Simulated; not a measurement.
Crystal: BaAs2Pd2.

```xyz
5
Lattice="4.3761 0.0000 0.0000 0.0000 4.3761 0.0000 0.0000 0.0000 5.7855" Properties=species:S:1:pos:R:3 pbc="T T T"
Ba    0.0000    0.0000    0.0000
Pd    0.0000    2.1881    2.8927
Pd    2.1881    0.0000    2.8927
As    2.1881    2.1881    1.5927
As    2.1881    2.1881    4.1928
```

The cell is a database's computed one.

```yaml
Program: an electronic-structure code
Task: relaxation of cell and atoms
Functional: BLYP
Dispersion: D4
Potentials_or_basis: built-in PAW
Cutoff: "420 eV (not typed: the program's choice for these potentials)"
k_mesh: 6 × 6 × 5
Occupations: fermi-dirac, width 0.05 eV
Spin: no spin polarisation
```

At the start: volume 22.16 Å³/atom.

**Question.** Where does the relaxation end?

**Answer.** It ends after 5 steps and the volume is 22.32 Å³/atom (+0.7 %); space group P4/mmm (No. 123, to 0.05 Å).

Step by step:
```
step  energy change (eV)  largest force (eV/Å)  volume (Å³)
   1              0.0000                1.0088       110.80
   2             -0.0852                0.1768       112.50
   3             -0.0899                0.0341       111.45
   4             -0.0900                0.0027       111.58
   5             -0.0902                0.0027       111.58
```

Final structure:
```
Ba Pd As
1.0
     4.41015    0.00000    0.00000
     0.00000    4.41015    0.00000
     0.00000    0.00000    5.73672
Ba Pd As
1 2 2
Direct
  0.00000 0.00000 0.00000
  0.00000 0.50000 0.50000
  0.50000 0.00000 0.50000
  0.50000 0.50000 0.25945
  0.50000 0.50000 0.74055
```

Caveat: the plane-wave basis is chosen anew once the cell has moved, so the energies of steps on either side of that aren't comparable; the PAW data sets come from PBE, with cores solved anew for the run's functional, which leaves a small shift of forces and pressure.

The BLYP+D4 cell relaxation behind this (5 atoms in its input) took 14 s on 2 threads of Intel Xeon Platinum 8488C (Sapphire Rapids), with a peak memory of 0.53 GiB. Launch command: `dft run input.yaml --threads 2 --pin off --max-ram 5632MiB --backend cpu --events-out ev --progress --plain --runs-dir out`. The host was shared, so the time is rough. The program was a development build.
